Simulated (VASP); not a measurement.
Here is a VASP 6.6.1 calculation.

The input INCAR:

```
  PREC = Accurate
  ENCUT = 520
  EDIFF = 1E-7
  ISMEAR = 0
  SIGMA = 0.1
  LREAL = F
  LASPH = T
  NELM = 100
  ALGO = Fast
  ISIF = 2
  LWAVE = F
  LCHARG = T
  GGA = CA
  LELF = T
  LVHAR = T
  NBANDS = 23
```

File KPOINTS:

```
regular mesh
0
Gamma
  14 14 10
```

File POSCAR:

```
HfZrC2
1.0
    3.2575496332      0.0000000000      0.0000000000
    0.0000000000      3.2575496332      0.0000000000
    0.0000000000      0.0000000000      4.6071534743
Zr Hf C
1 1 2
Direct
    0.5000000000      0.5000000000      0.5000000000
    0.0000000000      0.0000000000      0.0000000000
    0.0000000000      0.0000000000      0.5000000000
    0.5000000000      0.5000000000      0.0000000000
```

Potentials or basis: VASP PAW LDA potentials, release 64 (Zr_sv, Hf_pv, C).

Run with:

```bash
$ cat potpaw_LDA.64/Zr_sv/POTCAR potpaw_LDA.64/Hf_pv/POTCAR potpaw_LDA.64/C/POTCAR > POTCAR
$ mpirun -np 1 vasp_std > vasp.out
```

(1) What does it give for the pressure?

(2) Predict the band gap on the k mesh.

## Answers

(1) 0.7 GPa.

(2) none (metal or under the smearing width).

Time and hardware: the LDA single point behind this (4 atoms in its input) took 3 min of wall time on one MPI rank of Intel Xeon Platinum 8488C (Sapphire Rapids). The host was shared with other jobs.
